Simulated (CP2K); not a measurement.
AlIr:

```
Ir Al
1.0
     2.99455    0.00000    0.00000
     0.00000    2.99455    0.00000
     0.00000    0.00000    2.99455
Ir Al
1 1
Direct
  0.50000 0.50000 0.50000
  0.00000 0.00000 0.00000
```

The cell comes from a database or a generator and needn't be the stable form of this composition.

Base run:

```yaml
Program: CP2K 2026.2
Functional: RPBE
Potentials_or_basis: POTENTIAL_UZH Ir GTH-PBE-q17, Al GTH-PBE-q3; TZVP-MOLOPT-PBE-GTH basis
Density_cutoff: 6123 eV
k_mesh: 9 × 9 × 9
Occupations: gaussian, width 0.1 eV
Spin: no spin polarisation
```

Its results: band gap on the k mesh none (metal or under the smearing width); pressure 6.0 GPa.

Problem. The run is repeated on the same cell with these changes: functional from RPBE to PBEsol; ngrids from 5 to 4. What comes out?

Solution. Band gap on the k mesh none (metal or under the smearing width); pressure 0.3 GPa.

Caveats: the potentials were made for another functional, which shifts forces and pressure; the basis of atomic orbitals isn't converged, which shifts pressures, moduli and gaps.

Wall time of the runs with 2 atoms in the input: PBEsol single point, 2.2 min; RPBE single point, 2.3 min. They ran on one thread of Arm Neoverse N1. Launch command: `OMP_NUM_THREADS=1 cp2k.psmp -i alir_scf.inp -o alir_scf.out`. This isn't a like-for-like benchmark. The hosts were shared with other jobs.
